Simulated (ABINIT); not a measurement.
## BaO2 in ABINIT: convergence with smearing width

Input of the first run (smearing width 0.272 eV); the others differ in this setting and in those tied to it:

File run.abi:

```
# Pseudopotentials
pp_dirpath "./"
pseudos "Ba.GGA_PBE-JTH.xml, O.GGA_PBE-JTH.xml"

# Structure
acell 3*1.0
rprim
    -3.5919914177     3.5919914177     6.4048487542
     3.5919914177    -3.5919914177     6.4048487542
     3.5919914177     3.5919914177    -6.4048487542
ntypat 2
znucl 56 8
natom 3
typat 1 2 2
xred
     0.0000000000     0.0000000000     0.0000000000
     0.6093000000     0.6093000000     0.0000000000
     0.3907000000     0.3907000000     0.0000000000

# Plane-wave basis
ecut 23.0
pawecutdg 45.0
pawxcdev 0

# k points
kptopt 1
ngkpt 10 10 10
nshiftk 1
shiftk 0.0 0.0 0.0

# Exchange and correlation
ixc 11

# Bands and occupations
nband 15
occopt 7
tsmear 0.272 eV

# SCF cycle
nstep 100
tolvrs 1.0e-9

# Output
iomode 3
prtwf 0
prtden 0
prteig 0
prtebands 0
enunit 1
```

Potentials or basis: JTH PAW PBE v2.0.

Launch:

```console
$ abinit run.abi > log 2>&1
```

Hardware: 1 thread of Arm Neoverse V1, on a shared host.

| smearing width | energy less the tightest run, at zero smearing (meV/atom) | SCF cycles | CPU time (s) | peak memory (GiB) |
| --- | --- | --- | --- | --- |
| 0.272 eV | 0.00 | 11 | 98 | 0.2 |
| 0.2 eV | 0.00 | 11 | 100 | 0.2 |
| 0.136 eV | 0.00 | 11 | 98 | 0.2 |
| 0.1 eV | 0.00 | 11 | 99 | 0.2 |
| 0.05 eV | 0.00 | 11 | 100 | 0.2 |
| 0.025 eV | 0.00 | 11 | 98 | 0.2 |
| 0.01 eV | 0.00 | 11 | 99 | 0.2 |

Against the tightest run, the energy stays within 1 meV/atom from 0.272 eV on. The tightest run that finished is the yardstick and may itself not be fully converged.

Caveat, for the tightest run too: the atomic spheres overlap.
